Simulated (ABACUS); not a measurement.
The system is SmP.

```
Sm P
1.0
     0.00000    2.88000    2.88000
     2.88000    0.00000    2.88000
     2.88000    2.88000    0.00000
Sm P
1 1
Direct
  0.00000 0.00000 0.00000
  0.50000 0.50000 0.50000
```

| Property | Result |
| --- | --- |
| Program | ABACUS 3.10.1 |
| Task | single point |
| Functional | PBE |
| Potentials or basis | PseudoDojo NC SR 0.4.1 PBE standard, lanthanides 3+ (f in core) |
| Cutoff | 680 eV |
| Density cutoff | 2721 eV |
| Basis | plane waves |
| k mesh | 8 × 8 × 8 |
| Occupations | fermi-dirac, width 0.05 eV |
| Spin | collinear spin, ferromagnetic start |
| Starting moments | [1.0, 1.0] μB |

On this cell: largest force zero by symmetry; net moment 0.00 μB per cell; band gap on the k mesh none (metal or under the smearing width).

The same run follows on a disturbed copy (atoms moved at random, drawn with an rms of 0.05 Å):

```
Sm P
1.0
     0.00000    2.88000    2.88000
     2.88000    0.00000    2.88000
     2.88000    2.88000    0.00000
Sm P
1 1
Direct
  0.99567 0.99783 0.00423
  0.50530 0.48914 0.50607
```

Problem. What changes?

Solution. The energy (extrapolated to zero smearing) moves by +1.8 meV/atom; largest force 0.189 eV/Å; net moment 0.00 μB per cell; band gap on the k mesh none (metal or under the smearing width).

Forces on the atoms (eV/Å):
```
Sm  -0.096  0.162  0.013
P    0.096 -0.162 -0.013
```

Caveats: the magnetic or orbital state may not be the lowest; all typed moments are zero, and the program then starts from 1 μB on every atom; spin-orbit coupling is left out, which moves the levels of the heavy elements; the 4f electrons are frozen in the core as for a trivalent ion, so they carry no moment and show no levels; there are fewer bands than atomic start orbitals, so a level may be missed at k points of high symmetry (some runs).

Timing: of two timed runs behind this (PBE single point; inputs of 2 atoms), the shorter took 10 s of wall time and the longer 57 s, on 4 MPI ranks of Intel Xeon Platinum 8488C (Sapphire Rapids). Launch command: `OMP_NUM_THREADS=1 mpirun -np 4 abacus > log`. The hosts were shared with other jobs.
